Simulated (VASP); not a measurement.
# GaSb (F-43m) in VASP: further runs

Runs on GaSb. Level: PBE. Tasks: single point.

Program: VASP 6.6.1. These are calculated values, not measurements. Logs are shortened: lines on timing, memory, paths and dates and some standing lists are left out, and cuts for length are marked.

**What was measured.**

A printed reference work, data compilation reports, for a bulk crystal of GaSb at 4.2 K: band gap 0.811 eV (direct).

The results are compared with them further down.

### Step 1. The cell of the first run

Symmetry: F-43m, No. 216, cubic system. The conventional cell has a = 6.214 Å, b = 6.214 Å, c = 6.214 Å, α = 90.00°, β = 90.00°, γ = 90.00°. Within 3.5 Å of Ga (site symmetry -43m) lie 4 Sb at 2.69 Å. Within 3.5 Å of Sb (site symmetry -43m) lie 4 Ga at 2.69 Å.

### Step 2. Single point, PBE

File INCAR:

```
PREC = Accurate ; ENCUT = 520
EDIFF = 1E-7 ; ISMEAR = 0
SIGMA = 0.1 ; LREAL = F
LASPH = T ; NELM = 100
ALGO = Normal ; ISIF = 2
LWAVE = F ; LCHARG = F
GGA = PE ; NBANDS = 36
```

File KPOINTS:

```
regular mesh
0
Gamma
  12 12 4
```

File POSCAR:

```
GaSb
1.0
    4.3938492981      0.0000000000      0.0000000000
   -2.1969246491      3.8051851126      0.0000000000
    0.0000000000      0.0000000000     10.7626887871
Ga Sb
3 3
Direct
    0.0000000000      0.0000000000      0.0000000000
    0.3333333333      0.6666666667      0.3333333333
    0.6666666667      0.3333333333      0.6666666667
    0.6666666667      0.3333333333      0.4166666667
    0.3333333333      0.6666666667      0.0833333333
    1.0000000000      0.0000000000      0.7500000000
```

Potentials or basis: VASP PAW PBE potentials, release 64 (Ga_d, Sb).

Started as:

```console
$ cat potpaw_PBE.64/Ga_d/POTCAR potpaw_PBE.64/Sb/POTCAR > POTCAR
$ mpirun -np 1 vasp_std > vasp.out
```

OUTCAR:

```text
PREC = Accurate
   ENCUT = 520
   EDIFF = 1E-7
   ISMEAR = 0
   LREAL = F
   LASPH = T
   NELM = 100
   ISIF = 2
   GGA = PE

 ion  position               nearest neighbor table
   1  0.000  0.000  0.000-   5 2.69   5 2.69   6 2.69   5 2.69
   2  0.333  0.667  0.333-   4 2.69   5 2.69   4 2.69   4 2.69
   3  0.667  0.333  0.667-   6 2.69   6 2.69   4 2.69   6 2.69
   4  0.667  0.333  0.417-   2 2.69   3 2.69   2 2.69   2 2.69
   5  0.333  0.667  0.083-   1 2.69   1 2.69   2 2.69   1 2.69
   6  0.000  0.000  0.750-   3 2.69   3 2.69   1 2.69   3 2.69

  LATTYP: Found a hexagonal cell.
 ALAT       =     4.3938492981
 C/A-ratio  =     2.4494897428

  Lattice vectors:

 A1 = (   4.3938492981,   0.0000000000,   0.0000000000)
 A2 = (  -2.1969246491,   3.8051851126,   0.0000000000)
 A3 = (   0.0000000000,   0.0000000000,  10.7626887871)

Analysis of symmetry for initial positions (statically):
=====================================================================
 Subroutine PRICEL returns following result:

  LATTYP: Found a face centered cubic cell.
 ALAT       =     6.2138412678

  Lattice vectors:

 A1 = (   2.1969246488,  -1.2683950374,   3.5875629287)
 A2 = (  -0.0000000003,   2.5367900752,   3.5875629287)
 A3 = (  -2.1969246486,  -1.2683950378,   3.5875629298)

   3 primitive cells build up your supercell.

 Routine SETGRP: Setting up the symmetry group for a
 hexagonal supercell.

 Subroutine GETGRP returns: Found  6 space group operations
 (whereof  6 operations were pure point group operations)
 out of a pool of 24 trial point group operations.

The static configuration has the point symmetry C_3v.

Analysis of symmetry for dynamics (positions and initial velocities):
=====================================================================
 Subroutine PRICEL returns following result:

  LATTYP: Found a face centered cubic cell.
 ALAT       =     6.2138412678

  Lattice vectors:

 A1 = (   2.1969246488,  -1.2683950374,   3.5875629287)
 A2 = (  -0.0000000003,   2.5367900752,   3.5875629287)
 A3 = (  -2.1969246486,  -1.2683950378,   3.5875629298)

   3 primitive cells build up your supercell.

 Routine SETGRP: Setting up the symmetry group for a
 hexagonal supercell.

 Subroutine GETGRP returns: Found  6 space group operations
 (whereof  6 operations were pure point group operations)
 out of a pool of 24 trial point group operations.

The dynamic configuration has the point symmetry C_3v.

 Subroutine INISYM returns: Found  6 space group operations
 (whereof  6 operations are pure point group operations),
 and found     3 'primitive' translations

----------------------------------------------------------------------------------------

                                     Primitive cell

  volume of cell :      59.9819

  direct lattice vectors                    reciprocal lattice vectors
     2.196924649 -1.268395037  3.587562929     0.227590874 -0.131399652  0.092913585
    -0.000000000  2.536790075  3.587562929     0.000000000  0.262799304  0.092913585
    -2.196924649 -1.268395038  3.587562930    -0.227590874 -0.131399652  0.092913585

  length of vectors
     4.393849298  4.393849298  4.393849299     0.278740755  0.278740755  0.278740755

  position of ions in fractional coordinates (direct lattice)
     0.000000000  0.000000000  0.000000000
     0.750000000  0.750000000  0.750000000

  ion indices of the primitive-cell ions
   primitive index   ion index
                 1           1
                 2           6

----------------------------------------------------------------------------------------

 KPOINTS: regular mesh

Automatic generation of k-mesh.
 Grid dimensions read from file:
 generate k-points for:   12   12    4

 Generating k-lattice:

  Cartesian coordinates                     Fractional coordinates (reciprocal lattice)
     0.018965906  0.010949971  0.000000000     0.083333333  0.000000000  0.000000000
     0.000000000  0.021899942  0.000000000     0.000000000  0.083333333  0.000000000
     0.000000000  0.000000000  0.023228396     0.000000000  0.000000000  0.250000000

  Length of vectors
     0.021899942  0.021899942  0.023228396

  Shift w.r.t. Gamma in fractional coordinates (k-lattice)
     0.000000000  0.000000000  0.000000000

 Subroutine IBZKPT returns following result:
 ===========================================

 Found     69 irreducible k-points:

 Following reciprocal coordinates:
            Coordinates               Weight
  0.000000  0.000000  0.000000      1.000000
  0.083333 -0.000000  0.000000      6.000000
  0.166667 -0.000000  0.000000      6.000000
  0.250000  0.000000  0.000000      6.000000
  0.333333  0.000000  0.000000      6.000000
  0.416667  0.000000  0.000000      6.000000
[... 16 lines left out ...]
  0.166667 -0.000000  0.250000      6.000000
  0.000000  0.166667  0.250000      6.000000
 [... further k-points ...]
   k-points           NKPTS =     69   k-points in BZ     NKDIM =     69   number of bands    NBANDS=     36
   number of dos      NEDOS =    301   number of ions     NIONS =      6
   total plane-waves  NPLWV = 103680
   dimension x,y,z NGX =    36 NGY =   36 NGZ =   80
   dimension x,y,z NGXF=    72 NGYF=   72 NGZF=  160
   ions per type =               3   3
   NGX,Y,Z   is equivalent  to a cutoff of  13.62, 13.62, 12.36 a.u.
   NGXF,Y,Z  is equivalent  to a cutoff of  27.24, 27.24, 24.71 a.u.
 SYSTEM =  unknown system
   PREC   = accura    normal or accurate (medium, high low for compatibility)
   ISTART =      0    job   : 0-new  1-cont  2-samecut
   ICHARG =      2    charge: 1-file 2-atom 10-const
   ISPIN  =      1    spin polarized calculation?
   LNONCOLLINEAR =      F non collinear calculations
   LSORBIT =      F    spin-orbit coupling
   LASPH  =      T    aspherical Exc in radial PAW
   ENCUT  =  520.0 eV  38.22 Ry    6.18 a.u.   8.17  8.17 20.01*2*pi/ulx,y,z
   NELM   =    100;   NELMIN=  2; NELMDL= -5     # of ELM steps
   EDIFF  = 0.1E-06   stopping-criterion for ELM
   LREAL  =      F    real-space projection
   EDIFFG = 0.1E-05   stopping-criterion for IOM
   NSW    =      0    number of steps for IOM
   IBRION =     -1    ionic relax: 0-MD 1-quasi-New 2-CG
   NFREE  =      0    steps in history (QN), initial steepest desc. (CG)
   ISIF   =      2    stress and relaxation
   ISYM   =      2    0-nonsym 1-usesym 2-fastsym
   POTIM  = 0.5000    time-step for ionic-motion
   TEBEG  =    0.0;   TEEND  =   0.0 temperature during run
   PSTRESS=    0.0 pullay stress
   NELECT =      54.0000    total number of electrons
   NUPDOWN=      -1.0000    fix difference up-down
   EMIN   =  10.00;   EMAX   =-10.00  energy-range for DOS
   EFERMI =   0.00;   METHOD = LEGACY
   ISMEAR =     0;   SIGMA  =   0.10  broadening in eV -4-tet -1-fermi 0-gaus
   EFERMI_NEDOS =   21; number of points for ismear=-14 and -15
   IALGO  =     38    algorithm
   IMIX   =      4    mixing-type and parameters
     AMIX     =   0.40;   BMIX     =  1.00
     AMIX_MAG =   1.60;   BMIX_MAG =  1.00
  volume/ion in A,a.u.               =      29.99       202.39
  Fermi-wavevector in a.u.,A,eV,Ry     =   1.096038  2.071211 16.344661  1.201299
  Thomas-Fermi vector in A             =   2.232372
   LORBIT       =      0    0 simple, 1 ext, 2 COOP (PROOUT), +10 PAW based schemes
   GGA     = PE    functional components
   LHFCALC =     F    Hartree Fock is set to
   AEXX    =    0.0000 exact exchange contribution
   IVDW    =     0    specifies the selected vdW correction
   LEPSILON=     F    determine dielectric tensor
   LRPA    =     F    only Hartree local field effects (RPA)
 non-spin polarized calculation
 Gauss-broadening in eV      SIGMA  =   0.10
  energy-cutoff  :      520.00
  volume of cell :      179.95
 maximum number of plane-waves:      4876
 NGX is ok and might be reduce to    36
   NGX = 17   NGY = 17   NGZ = 41

 number of electron      53.9999997 magnetization

 Free energy of the ion-electron system (eV)
  ---------------------------------------------------
  ext. energy  EPLUGINS =         0.00000000
  ---------------------------------------------------
  free energy    TOTEN  =       -22.12017316 eV

  energy without entropy =      -22.11976023  energy(sigma->0) =      -22.11996670

 E-fermi :   4.4552     XC(G=0):  -8.8875

 val. band max:        4.4039841529   @ k =   0.0000   0.0000   0.0000
 cond. band min:       4.7146470355   @ k =   0.0000   0.0000   0.5000
 fundamental gap:      0.3106628826
 Fermi energy:         4.4552460243

 k-point     1 :       0.0000    0.0000    0.0000
  band No.  band energies     occupation
      1     -10.5604      2.00000
      2     -10.5604      2.00000
      3     -10.5433      2.00000
      4     -10.5433      2.00000
      5     -10.5433      2.00000
      6     -10.5361      2.00000
[... 28 lines left out ...]
     35       8.1518      0.00000
     36       8.1518      0.00000

 k-point     2 :       0.0833   -0.0000    0.0000
  band No.  band energies     occupation
      1     -10.5617      2.00000
      2     -10.5614      2.00000
      3     -10.5448      2.00000
      4     -10.5427      2.00000
      5     -10.5425      2.00000
      6     -10.5359      2.00000
[... 28 lines left out ...]
     35       8.1343      0.00000
     36       8.2413      0.00000

 k-point     3 :       0.1667   -0.0000    0.0000
  band No.  band energies     occupation
      1     -10.5656      2.00000
      2     -10.5636      2.00000
      3     -10.5490      2.00000
      4     -10.5409      2.00000
      5     -10.5405      2.00000
      6     -10.5345      2.00000
[... 28 lines left out ...]
     35       8.3975      0.00000
     36       8.4792      0.00000
[... 742 lines left out ...]
 k-point    23 :       0.1667   -0.0000    0.2500
  band No.  band energies     occupation
      1     -10.5682      2.00000
      2     -10.5588      2.00000
      3     -10.5521      2.00000
      4     -10.5390      2.00000
      5     -10.5390      2.00000
      6     -10.5370      2.00000
[... 28 lines left out ...]
     35       8.4217      0.00000
     36       8.4397      0.00000

 k-point    24 :       0.0000    0.1667    0.2500
  band No.  band energies     occupation
      1     -10.5672      2.00000
      2     -10.5615      2.00000
      3     -10.5498      2.00000
      4     -10.5406      2.00000
      5     -10.5402      2.00000
      6     -10.5348      2.00000
[... 28 lines left out ...]
     35       8.4078      0.00000
     36       8.7654      0.00000

 [... further k-points ...]

------------------------ aborting loop because EDIFF is reached ----------------------------------------

  FORCE on cell =-STRESS in cart. coord.  units (eV):
  Direction    XX          YY          ZZ          XY          YZ          ZX
  --------------------------------------------------------------------------------------
  -------------------------------------------------------------------------------------
  Total        0.0810759      0.0810759      0.0728464     -0.0000000      0.0000000      0.0000000
  in kB        0.7218728      0.7218728      0.6486001     -0.0000000      0.0000000      0.0000000
  external PRESSURE =       0.6974486 kB  Pullay stress =       0.0000000 kB

 VOLUME and BASIS-vectors are now :
 -----------------------------------------------------------------------------
  energy-cutoff  :      520.00
  volume of cell :      179.95
      direct lattice vectors                 reciprocal lattice vectors
     4.393849298  0.000000000  0.000000000     0.227590874  0.131399652  0.000000000
    -2.196924649  3.805185113  0.000000000     0.000000000  0.262799304  0.000000000
     0.000000000  0.000000000 10.762688787     0.000000000  0.000000000  0.092913585

 POSITION                                       TOTAL-FORCE (eV/Angst)
 -----------------------------------------------------------------------------------
      0.00000      0.00000      0.00000         0.000000     -0.000000     -0.000175
     -0.00000      2.53679      3.58756         0.000000     -0.000000     -0.000175
      2.19692      1.26840      7.17513        -0.000000      0.000000     -0.000175
      2.19692      1.26840      4.48445         0.000000      0.000000      0.000175
     -0.00000      2.53679      0.89689         0.000000      0.000000      0.000175
      0.00000      0.00000      8.07202         0.000000      0.000000      0.000175
 -----------------------------------------------------------------------------------
    total drift:                                0.000002     -0.000001     -0.000004

  FREE ENERGIE OF THE ION-ELECTRON SYSTEM (eV)
  ---------------------------------------------------
  free  energy   TOTEN  =       -22.1201731645 eV

  energy  without entropy=      -22.1197602283  energy(sigma->0) =      -22.11996670
```

It took 11 min on 1 thread of Intel Xeon 8259CL, shared host; peak memory 0.55 GiB.

Results:

```yaml
Free_energy: -22.1202 eV
Pressure: 0.1 GPa
Band_gap_on_the_k_mesh: zero (filled and empty bands touch)
```

Caveat: semilocal functionals underestimate gaps, and a narrow one can read as zero; spin-orbit coupling is left out, which moves the levels of the heavy elements.

### Step 3. Single point, PBE

File INCAR:

```
PREC = Accurate
ENCUT = 520
EDIFF = 1E-6
ISMEAR = 0
SIGMA = 0.01
LREAL = F
LASPH = T
NELM = 80
ALGO = Normal
ISIF = 2
LWAVE = F
LCHARG = F
GGA = PE
NBANDS = 16
```

File KPOINTS:

```
Automatic mesh
0
Gamma
  12 12 12
```

File POSCAR:

```
GaSb
1.0
    0.0000000000      2.8458136459      2.8458136459
    2.8458136459      0.0000000000      2.8458136459
    2.8458136459      2.8458136459      0.0000000000
Ga Sb
1 1
Direct
    0.0000000000      0.0000000000      0.0000000000
    0.7500000000      0.7500000000      0.7500000000
```

Potentials or basis: VASP PAW PBE potentials, release 64 (Ga_d, Sb).

Started as:

```console
$ cat potpaw_PBE.64/Ga_d/POTCAR potpaw_PBE.64/Sb/POTCAR > POTCAR
$ mpirun -np 1 vasp_std > vasp.out
```

OUTCAR:

```text
PREC = Accurate
   ENCUT = 520
   EDIFF = 1E-6
   ISMEAR = 0
   LREAL = F
   LASPH = T
   NELM = 80
   ISIF = 2
   GGA = PE

 ion  position               nearest neighbor table
   1  0.000  0.000  0.000-   2 2.46   2 2.46   2 2.46   2 2.46
   2  0.750  0.750  0.750-   1 2.46   1 2.46   1 2.46   1 2.46

  LATTYP: Found a face centered cubic cell.
 ALAT       =     5.6916272918

  Lattice vectors:

 A1 = (   0.0000000000,   2.8458136459,   2.8458136459)
 A2 = (   2.8458136459,   0.0000000000,   2.8458136459)
 A3 = (   2.8458136459,   2.8458136459,   0.0000000000)

Analysis of symmetry for initial positions (statically):
=====================================================================
 Subroutine PRICEL returns:
 Original cell was already a primitive cell.

 Routine SETGRP: Setting up the symmetry group for a
 face centered cubic supercell.

 Subroutine GETGRP returns: Found 24 space group operations
 (whereof 24 operations were pure point group operations)
 out of a pool of 48 trial point group operations.

The static configuration has the point symmetry T_d .

Analysis of symmetry for dynamics (positions and initial velocities):
[... 162 lines left out ...]
 val. band max:        7.3849852730   @ k =   0.0000   0.0000   0.0000
 cond. band min:       7.8492573201   @ k =   0.4167   0.4167   0.0000
 fundamental gap:      0.4642720471
 Fermi energy:         7.4615585322

 k-point     1 :       0.0000    0.0000    0.0000
  band No.  band energies     occupation
      1      -8.2597      2.00000
      2      -8.2597      2.00000
      3      -8.2597      2.00000
      4      -8.1659      2.00000
      5      -8.1659      2.00000
      6      -5.8352      2.00000
[... 433 lines left out ...]
      3      -8.2305      2.00000
      4      -8.1707      2.00000
      5      -8.1674      2.00000
      6      -3.3318      2.00000
[... 8 lines left out ...]
     15      16.5363      0.00000
     16      17.0917      0.00000

 [... further k-points ...]

------------------------ aborting loop because EDIFF is reached ----------------------------------------

  FORCE on cell =-STRESS in cart. coord.  units (eV):
  Direction    XX          YY          ZZ          XY          YZ          ZX
  --------------------------------------------------------------------------------------
  -------------------------------------------------------------------------------------
  Total        6.3693230      6.3693230      6.3693230      0.0000000      0.0000000      0.0000000
  in kB      221.3882105    221.3882105    221.3882105      0.0000000      0.0000000      0.0000000
  external PRESSURE =     221.3882105 kB  Pullay stress =       0.0000000 kB

 VOLUME and BASIS-vectors are now :
 -----------------------------------------------------------------------------
  energy-cutoff  :      520.00
  volume of cell :       46.09
      direct lattice vectors                 reciprocal lattice vectors
     0.000000000  2.845813646  2.845813646    -0.175696677  0.175696677  0.175696677
     2.845813646  0.000000000  2.845813646     0.175696677 -0.175696677  0.175696677
     2.845813646  2.845813646  0.000000000     0.175696677  0.175696677 -0.175696677

 POSITION                                       TOTAL-FORCE (eV/Angst)
 -----------------------------------------------------------------------------------
      0.00000      0.00000      0.00000        -0.000000     -0.000000     -0.000000
      4.26872      4.26872      4.26872         0.000000      0.000000      0.000000
 -----------------------------------------------------------------------------------
    total drift:                               -0.000000     -0.000000     -0.000000

  FREE ENERGIE OF THE ION-ELECTRON SYSTEM (eV)
  ---------------------------------------------------
  free  energy   TOTEN  =        -6.6210903683 eV

  energy  without entropy=       -6.6210903683  energy(sigma->0) =       -6.62109037
```

OSZICAR:

```text
N       E                     dE             d eps       ncg     rms          rms(c)
DAV:   1     0.839342077969E+02    0.83934E+02   -0.85800E+03  2328   0.150E+03
DAV:   2    -0.431932256682E+00   -0.84366E+02   -0.81188E+02  2656   0.307E+02
DAV:   3    -0.661194543525E+01   -0.61800E+01   -0.61660E+01  2776   0.650E+01
DAV:   4    -0.671375898381E+01   -0.10181E+00   -0.10180E+00  2952   0.923E+00
DAV:   5    -0.671598213203E+01   -0.22231E-02   -0.22231E-02  2872   0.121E+00    0.418E+00
DAV:   6    -0.664604668838E+01    0.69935E-01   -0.66955E-02  3464   0.449E+00    0.258E+00
DAV:   7    -0.661973104928E+01    0.26316E-01   -0.62822E-02  2720   0.208E+00    0.408E-01
DAV:   8    -0.662069093660E+01   -0.95989E-03   -0.51165E-03  3072   0.880E-01    0.166E-01
DAV:   9    -0.662109773486E+01   -0.40680E-03   -0.81692E-04  2688   0.207E-01    0.605E-02
DAV:  10    -0.662107212665E+01    0.25608E-04   -0.31052E-05  2872   0.397E-02    0.167E-02
DAV:  11    -0.662109037852E+01   -0.18252E-04   -0.28622E-05  2824   0.315E-02    0.626E-03
DAV:  12    -0.662109036830E+01    0.10223E-07   -0.59516E-07  2456   0.569E-03
   1 F= -.66210904E+01 E0= -.66210904E+01  d E =-.335419E-30
```

Run time: 39 s. Hardware: 1 thread of AMD EPYC 9R14 (Zen 4), shared host; peak memory 0.17 GiB.

Results:

```yaml
Free_energy: -6.6211 eV
Pressure: 22.1 GPa
Band_gap_on_the_k_mesh: 0.46 eV (least direct gap 1.70 eV)
```

Caveat: the cell stands under pressure; semilocal functionals underestimate gaps, and a narrow one can read as zero; spin-orbit coupling is left out, which moves the levels of the heavy elements. A k mesh can miss the band edges.

(Part 1 of 2 ends here.)

The gap in the log of VASP goes by the Fermi energy; the results here count the filled bands.